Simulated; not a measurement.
Runs of the program on SbAs. The structure is trigonal, space group R3m (No. 160). The conventional cell has a = 4.065 Å, b = 4.065 Å, c = 11.150 Å, α = 90.00°, β = 90.00°, γ = 120.00°. Sb (site symmetry 3m) has 3 As at 2.73 Å as nearest neighbours. As (site symmetry 3m) has 3 Sb at 2.73 Å as nearest neighbours. The cell is a database's computed one.

```tsv
task	level	spin	cell	k mesh	smearing	points for each segment of the path	atoms under strain	gap on the mesh (eV)	pressure (GPa)	relaxed volume (Å³/atom)
relaxation of cell and atoms	revPBE+D3(BJ)	off	relaxed	8 × 8 × 8	fermi-dirac 0.05 eV	-	-	-	0.0	24.18
band structure	PBEsol	SOC, no magnetisation	as given	6 × 6 × 6	fermi-dirac 0.05 eV	14	-	none	-1.8	-
relaxation of cell and atoms	RPBE	off	relaxed	8 × 8 × 8	fermi-dirac 0.05 eV	-	-	-	0.0	(a)
elastic constants	PBEsol	off	as given	6 × 6 × 6	fermi-dirac 0.05 eV	-	relaxed	none	-2.0	-
elastic constants	LDA	off	as given	6 × 6 × 6	fermi-dirac 0.05 eV	-	relaxed	none	-3.0	-
relaxation of cell and atoms	RPBE+D4	off	relaxed	8 × 8 × 8	fermi-dirac 0.05 eV	-	-	none	0.0	24.09
relaxation of cell and atoms	revPBE	off	relaxed	8 × 8 × 8	fermi-dirac 0.05 eV	-	-	-	0.0	(b)
single point	LDA	off	as given	8 × 8 × 8	gaussian 0.01 eV	-	-	none	-3.0	-
```

Alike in all rows: potentials or basis built-in PAW; cutoff (eV) 420.

Q: Fill in the values left out.

A: (a) 28.14; (b) 27.69.

Caveats: the PAW data sets come from PBE, with cores solved anew for the run's functional, which leaves a small shift of forces and pressure; the plane-wave basis is chosen anew once the cell has moved, so the energies of steps on either side of that aren't comparable (some runs); elastic constants of metals need much finer meshes, so these are rough (some runs); the cell is more than 3 GPa from zero pressure, which shifts response properties (some runs); pairwise dispersion overbinds metals, which lowers pressure and volume (some runs).

A k mesh can miss the band edges, and rows without SOC leave out spin-orbit coupling on As, Sb.

A gap of «none» marks a metal or a gap under the smearing width.

Runs at the PBE level aren't shown here.

Run times: 8 timed runs behind this (inputs of 2 atoms) needed 7 s to 3.3 min of wall time each (median 44 s), on 2 threads of Intel Xeon at 2.5 GHz (Skylake/Cascade Lake). Among them: LDA single point, 7 s; revPBE+D3(BJ) cell relaxation, 37 s; PBEsol band structure with spin-orbit coupling, 43 s; RPBE cell relaxation, 45 s; PBEsol elastic-constant run, 1.8 min; LDA elastic-constant run, 3.3 min. Launch command: `dft run input.yaml --threads 2 --pin off --max-ram 5632MiB --backend cpu --events-out ev --progress --plain --runs-dir out`. The times give a sense of scale, and aren't a controlled comparison. The hosts were shared, so the times are rough. The program was a development build.
